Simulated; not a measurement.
**ZrO₂: Coordination and O-17 quadrupole coupling**

Cell: a Materials Project structure (computed, not necessarily an observed phase).

Space group Pca2_1 (No. 29); a = 5.2834, b = 5.0747, c = 5.1011 Å.

```
site  Wyckoff  site symmetry       x       y       z
  Zr       4a              1  0.0303  0.7335  0.7491
  O5       4a              1  0.2299  0.4633  0.5008
  O6       4a              1  0.3650  0.9326  0.6061
```

One atom of each set is listed.

The numbers come from a DFT calculation (PBE, plane waves and PAW, scalar-relativistic, 420 eV cutoff, Γ-centred 4×4×4 k-points, Fermi–Dirac smearing 0.02 eV).

Q(O-17) = -25.58 mb.

**Question.** Order the O environments from the weakest to the strongest quadrupole coupling.
A. O6: 3 Zr at 2.04–2.16 Å; also 1 Zr at 3.25 Å
B. O5: 4 Zr at 2.13–2.27 Å

**Answer.** B (1.23 MHz, η = 0.14), A (1.53 MHz, η = 0.61).

Like point charges on the first shell alone (each adding as 1/d³) would give the same order.

Without spin–orbit coupling (the program notes it for Zr) the gradients can shift by some per cent, and by up to a factor of two, as the program warns.

Run time: the run behind this (12 atoms in its input) took 28 s (wall time) on one thread of Arm Neoverse V1. Command: `dft run input.yaml --threads 1 --pin off --max-ram 2560MiB --backend cpu --events-out ev --progress --plain --runs-dir out`. The host was shared with other jobs. The program was a development build.
